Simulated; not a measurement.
## RbAu (Pm-3m), a vibration from a frozen displacement

Method: DFT r2SCAN, scalar-relativistic, plane waves, PAW. Cutoff 500 eV, Γ-centred 8×8×8 k-points, Gaussian smearing of 0.05 eV. Spin–orbit coupling is left out, which matters for the heavy elements here. No spin polarisation. Energies are free energies at this smearing, counted from the undisturbed cell; pressure is positive in compression.

Reference structure (as given, not relaxed at this level; it stands at 0.0 GPa):

```
Rb Au
1.0
     4.09800    0.00000    0.00000
     0.00000    4.09800    0.00000
     0.00000    0.00000    4.09800
Rb Au
1 1
Direct
  0.50000 0.50000 0.50000
  0.00000 0.00000 0.00000
```

Every Rb atom is moved by x along the Cartesian unit vector (-0.577, -0.577, -0.577); the cell and all other atoms stay fixed. The cell's volume is 68.82 Å³; the moved atoms weigh 85.468 u together and the others 196.967 u. Some rows repeat others by symmetry and weren't run.

```csv
x (Å),ΔE (meV/cell),total force on the moved atoms along the move (eV/Å),pressure (GPa)
-0.3000,53.67,0.3797,0.4477
-0.2625,40.50,0.3232,0.3395
-0.2250,29.38,0.2704,0.2467
-0.1875,20.19,0.2207,0.1690
-0.1500,12.81,0.1734,0.1059
-0.1125,7.16,0.1283,0.0571
-0.0750,3.16,0.0847,0.0225
-0.0375,0.79,0.0421,0.0018
0.0000,0.00,0.0000,-0.0052
0.0375,0.79,-0.0421,0.0018
0.0750,3.16,-0.0847,0.0225
0.1125,7.16,-0.1283,0.0571
0.1500,12.81,-0.1734,0.1059
0.1875,20.19,-0.2207,0.1690
0.2250,29.38,-0.2704,0.2467
0.2625,40.50,-0.3232,0.3395
0.3000,53.67,-0.3797,0.4477
```

Problem. What frequency belongs to this motion?

Solution. The force constant is k = −dF/dx = 1.122 eV/Å², from the parabola through x = -0.0375, 0 and 0.0375. In every cell the moved atoms swing against the rest, so the mass is μ = m₁m₂/(m₁ + m₂) = 59.604 u, and ν̃ = 521.5 cm⁻¹ × √(|k|/μ) = 72 cm⁻¹. To first order in x, and within 1 %, the force on every atom lies along the move and, within each of the two groups, in proportion to the atom's mass, so this is itself a mode at the zone centre of this cell, taken without macroscopic field (the transverse frequency in a polar insulator).

Problem. How far does the harmonic law reach?

Solution. At x = -0.300 Å, kx²/2 = 50.51 meV against the computed 53.67 meV (+6.3 %): the well is still close to harmonic there.

Problem. The pressure changes with x². What does that say about the frequency under compression?

Solution. With E = k(V)x²/2, k ∝ V^(−2γ) and x scaling with the cell as V^(1/3), P − P0 = −∂E/∂V = (2γ − 2/3) ΔE/V. At x = 0.0750 Å, V(P − P0) = 68.82 × 0.02765 / 160.2 eV = 11.88 meV and ΔE = 3.16 meV, so γ = 1/3 + V(P − P0)/(2ΔE) = 2.21. This is the Grüneisen parameter of the motion under uniform scaling of the cell: shrinking the cell evenly by 1 % in volume raises the frequency by about 2.21 %.

Cost: 9 of the runs behind this (r2SCAN single point; inputs of 2 atoms) needed 11 to 22 s of wall time each (median 18 s), on one thread of Arm Neoverse N1 or Arm Neoverse V1. Launch command of the longest: `dft run input.yaml --threads 1 --pin off --max-ram 2560MiB --backend cpu --events-out ev --progress --plain --runs-dir out`. The hosts were shared, and the program was a development build.
